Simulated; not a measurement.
## A plane-wave run on BePd

The input, for the program (plane waves, PAW):

```yaml
crystal:
  lattice:
    - [2.841927, 0.0, 0.0]
    - [0.0, 2.841927, 0.0]
    - [0.0, 0.0, 2.841927]
  atoms:
    - { symbol: Be, position: [0.0, 0.0, 0.0] }
    - { symbol: Pd, position: [0.5, 0.5, 0.5] }
  symmetry: { tolerance: 0.0003 }
kpoints:
  mp_grid: { grid: [12, 12, 12], shift: [0, 0, 0] }
  band_path:
    path:
      - [0.0, 0.0, 0.0]
      - [0.0, 0.5, 0.0]
      - [0.5, 0.5, 0.0]
      - [0.0, 0.0, 0.0]
      - [0.5, 0.5, 0.5]
      - [0.0, 0.5, 0.0]
    npoints: 10
magnetization:
  noncollinear: true
  spin_orbit: true
scf:
  occupations: { method: fermi_dirac, width: 0.1443 }
  lower_state_search: "off"
  max_iter: 200
hamiltonian:
  pseudopotentials: { kind: paw_fr }
  xc: pbe
basis:
  ecutwfc: 420
  fft_grid_basis: typed
output:
  forces: true
  stress: true
  eigenvalues: true
  bader: true
  populations: true
  elf: true
  write_potential: true
  volumetric_format: npy
  dos:
    e_range: [-12, 8]
    de: 0.05
    projected: { site_lists: { Be: [Be], Pd: [Pd] } }
    method: { smearing: { sigma: 0.1, scheme: gaussian } }
checkpoint:
  read: saved_state
```

The run starts from an earlier solution of this cell. The state carries no moments; the state need not be the lowest.

Output (shortened):

```
Pseudopotentials: kind: paw_fr
Pseudopotential: Be, paw_fr, valence charge 2, recommended cutoff 420 eV (normal), Be.paw#standard-fr
Pseudopotential: Pd, paw_fr, valence charge 18, recommended cutoff 420 eV (normal), Pd.paw#standard-fr
Functional definition: PBE
  exchange = pbe_x(kappa = kappa, mu = beta*pi^2/3)
  correlation = pbe_c(beta = beta)
Crystal: 2 atoms, lattice volume = 22.953 Å³
Basis set: ecut = 420 eV, 461 PW (Γ), exchange–correlation on 40×40×40 points (8 copies of the dense FFT grid, shifted against one another)
Bands: 28, of which v1, the nominal top of the filled ones, is band 20 counted from 1 (19 counted from 0)
Symmetry: 48 space group operations + 48 with time reversal
Magnetic group: BNS 221.93 (UNI 1595), of the structure as read, at distance tolerance 8.5e-4 Å
k-points: 84 of 1728
Initial density: read from a saved state, or passed on in memory by an earlier SCF of this step, an earlier step, the calling program or the single point that the run made first
Functional: x = pbe(κ = 0.804, μ = 0.2195), c = pbe(β = 0.0667)
Magnetization: |M| = 0.0000 μB,  M = (+0.0000, +0.0000, +0.0000) μB
Absolute magnetization: 0.0000 μB (∫|m|)
  site 0: m = (+0.0000, +0.0000, +0.0000) μB, |m| = 0.0000 μB  (R = 1.02 Å)
  site 1: m = (+0.0000, +0.0000, +0.0000) μB, |m| = 0.0000 μB  (R = 1.02 Å)
Free energy (F): -7068.8560 eV
Harris-Foulkes:  -7068.8560 eV  (|F-HF|=2.49e-9)
Internal energy: -7068.8078 eV  (E = F + TS)
E sigma→0 (E₀):  -7068.8319 eV
Entropy (-TS):   -0.0483 eV (-24.128 meV/atom)
Fermi energy:    16.2584 eV
--- Stress (GPa, compression-positive) ---
       -2.1672       0.0000       0.0000
        0.0000      -2.1672       0.0000
        0.0000       0.0000      -2.1672
  P = ⅓ Tr σ = -2.1672 GPa (-21.672 kbar)
--- Löwdin populations: 2 sites ---
  site symbol       q [e]
     0     Be      1.3898
     1     Pd     17.6003
  spilling = 0.0505 (of n_electrons = 20.0000)
```

Origin: a database entry at a rescaled volume.

The run behind this (2 atoms in its input) needed 26 s of wall time on 2 threads (processor not recorded). The program was a development build.
